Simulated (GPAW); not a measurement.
Runs of GPAW 26.7.0 on TiTe2. Symmetry: P-3m1, No. 164, trigonal system. Conventional cell: a = 3.777 Å, b = 3.777 Å, c = 6.498 Å, α = 90.00°, β = 90.00°, γ = 120.00°. Around Te (site symmetry 3m) lie 3 Ti at 2.77 Å. Ti (site symmetry -3m) is surrounded by 6 Te at 2.77 Å. 

| task | level | potentials or basis | spin | cell | optimizer | fmax | max steps | target pressure | band path | gap on the mesh (eV) | pressure (GPa) | relaxed volume (Å³/atom) | largest force (eV/Å) |
| --- | --- | --- | --- | --- | --- | --- | --- | --- | --- | --- | --- | --- | --- |
| relaxation of cell and atoms | PBEsol | PAW data sets generated in the run's folder for this functional, pw | off | relaxed | FIRE | 0.05 eV/Å | 40 | - | - | none | 0.1 | 25.19 | 0.01 |
| relaxation of cell and atoms | M06-L | GPAW PAW data sets (gpaw-data 1.2.1), pw | off | relaxed to -1 GPa | BFGS | 0.05 eV/Å | 100 | -1 GPa | - | none | -1.1 | - | 0.03 |
| band structure | BP86 | PAW data sets generated in the run's folder for this functional, pw | SOC, no magnetisation | as given | - | - | - | - | GMKGALHA,LM,KH | - | 1.0 | - | 0.09 |
| relaxation of cell and atoms | OLYP | PAW data sets generated in the run's folder for this functional, pw | off | relaxed | BFGS | 0.02 eV/Å | 40 | - | - | none | 0.0 | (a) | 0.01 |

Alike in all rows: k mesh 6 × 6 × 3; cutoff (eV) 600; smearing fermi-dirac 0.05 eV.

Q: Fill in the values left out.

A: (a) 38.20.

Caveats: the real-space grid changes only in steps as the cell moves (some runs); this functional lacks dispersion, which binds the layers, so the pressure and a relaxed spacing across them are unreliable (some runs); the PAW data sets were made with another functional, which shifts forces and pressure a little (some runs); spin-orbit coupling was added after a scalar SCF, so levels and gaps hold it while energy, forces, pressure and moments don't (some runs); this program's spin-orbit splittings come out too wide for heavy elements (some runs); the volume moved by over 15 % at a fixed basis, so the end points are rough (some runs); this functional lacks dispersion, which binds the layers, so the pressure and a relaxed spacing across them are unreliable, and here the layers came unbound (some runs).

A k mesh can miss the band edges, and rows without SOC leave out spin-orbit coupling on Te.

A gap of «none» marks a metal or a gap under the smearing width.

Wall time of the runs with 3 atoms in the input: BP86 band structure, 2.2 min; PBEsol cell relaxation, 7.7 min; OLYP cell relaxation, 8.1 min; M06-L cell relaxation, 31 min. They ran on one thread of Arm Neoverse V1. Each time covers all that its run computed. The hosts were shared with other jobs.
